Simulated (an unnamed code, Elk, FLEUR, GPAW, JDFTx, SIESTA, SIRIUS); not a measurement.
## One calculation of TlI, 8 ways

```
CELL_PARAMETERS angstrom
4.19800 0.00000 0.00000
0.00000 4.19800 0.00000
0.00000 0.00000 4.19800
ATOMIC_POSITIONS crystal
Tl 0.00000 0.00000 0.00000
I 0.50000 0.50000 0.50000
```

Alike in all runs: task band structure; functional PBEsol; k mesh 6 × 6 × 6; occupations fermi-dirac, width 0.05 eV; no spin polarisation; no spin-orbit coupling. Pressure is positive in compression and, in plane waves, holds the error of the finite cutoff, which the unnamed code's Pulay term estimates and takes out. Gaps are the smaller of the mesh's and the band path's.

```json
{"program and potentials": "unnamed code, PAW datasets made for the crystal", "plane-wave cutoff (eV)": "240", "notes": "-", "band gap (eV)": "1.52", "pressure (GPa)": "-0.89"}
{"program and potentials": "unnamed code, all-electron LAPW, scalar-relativistic", "plane-wave cutoff (eV)": "-", "notes": "-", "band gap (eV)": "1.52", "pressure (GPa)": "-0.89"}
{"program and potentials": "SIRIUS, all-electron FP-LAPW, apw+lo standard", "plane-wave cutoff (eV)": "-", "notes": "-", "band gap (eV)": "1.52", "pressure (GPa)": "-"}
{"program and potentials": "FLEUR, all-electron, FLAPW", "plane-wave cutoff (eV)": "-", "notes": "-", "band gap (eV)": "1.52", "pressure (GPa)": "-"}
{"program and potentials": "Elk, all-electron APW+lo", "plane-wave cutoff (eV)": "-", "notes": "-", "band gap (eV)": "1.51", "pressure (GPa)": "-"}
{"program and potentials": "SIESTA, files PseudoDojo sr-pbesol-0.4.1-standard, DZP (energy shift 0.003 Ry; two zetas on semicore shells)", "plane-wave cutoff (eV)": "-", "notes": "atomic basis", "band gap (eV)": "1.52", "pressure (GPa)": "-0.84"}
{"program and potentials": "JDFTx, PseudoDojo-SR-PBEsol-0.4.1-standard with smoothed tails", "plane-wave cutoff (eV)": "952", "notes": "-", "band gap (eV)": "1.53", "pressure (GPa)": "-"}
{"program and potentials": "GPAW, PAW data sets generated for this functional", "plane-wave cutoff (eV)": "600", "notes": "-", "band gap (eV)": "1.49", "pressure (GPa)": "-0.95"}
```

The band gap spans 1.49 (GPAW, PAW data sets generated for this functional) to 1.53 eV (JDFTx, PseudoDojo-SR-PBEsol-0.4.1-standard with smoothed tails), with all-electron results at 1.51 to 1.52. The pressure spans -0.95 (GPAW, PAW data sets generated for this functional) to -0.84 GPa (SIESTA, files PseudoDojo sr-pbesol-0.4.1-standard, DZP (energy shift 0.003 Ry; two zetas on semicore shells)), with all-electron results at -0.89. Spin-orbit coupling, left out here, moves the band edges of heavy atoms. The paths' points differ, which is worth about 0.01 eV. Rows in atomic bases carry the error of their basis and grid, which can be large.

Differences between rows come from potentials, basis sets and numerical settings, since the functional is the same but for its coding. Runs on potential files found faulty are left out.

Wall-clock times with 2 atoms in the input: PBEsol band structure in the unnamed code (2 runs), 10 to 12 s each on one thread. They ran on Arm Neoverse N1 or Arm Neoverse V1. Each time covers all that its run computed. The hosts were shared, so the times are rough. The unnamed code was a development build.
